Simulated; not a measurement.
# Zone-centre phonons of LiPb: input and output

These are results of DFT PBEsol, scalar-relativistic, plane waves, PAW, not measurements.

Launched with:
```bash
dft run input.yaml --threads 1 --pin off --max-ram 3072MiB --backend cpu --events-out ev --progress --plain --runs-dir out
```

Input (bare energies are in eV):
```yaml
crystal:
  lattice:
    - [2.4870322296, 1.4358887272, 2.0307605541]
    - [-2.4870322296, 1.4358887272, 2.0307605541]
    - [0.0, -2.8717774545, 2.0307605541]
  atoms:
    - { symbol: Li, position: [0.5, 0.5, 0.5] }
    - { symbol: Pb, position: [0.0, 0.0, 0.0] }
basis:
  ecutwfc: 420
kpoints:
  mp_grid: { grid: [12, 12, 12] }
hamiltonian:
  xc: pbesol
scf:
  occupations: { method: fermi_dirac, width: 0.15 }
output:
  eigenvalues: true
phonons:
  method: dfpt
  eigenvectors: true
```

The end of the output:
```
--- Phonons (Γ-DFPT): 4 representative perturbations + reference, on 476 of 1728 k-points (Σ response iterations 12) ---
  k mesh reduced under 2 symmetry operations, with k and −k counted as one. Each operation leaves every solved perturbation unchanged. A smaller set is not used because it would not reduce the number of displacements ...
  ASR residual: 4.641e-5 → 0.000e0 eV/Å²; symmetrization residual: 2.664e-6 eV/Å²
  ASR residual per site (eV/Å²): 3.95e-6 4.64e-5
  Γ frequencies (cm⁻¹): 0.00 0.00 0.00 254.76 254.81 254.81
  non-analytic LO–TO correction: not included (Born effective charges unavailable; polar crystals: no LO–TO splitting at Γ)
```

The run took 100 s on 1 thread of Arm Neoverse V1 (shared host), peak memory 0.99 GiB.

In a metal, frequencies and elastic constants depend on the k mesh and the smearing, soft modes and shear constants most. Spin–orbit coupling is left out, which can shift energies with elements as heavy as these.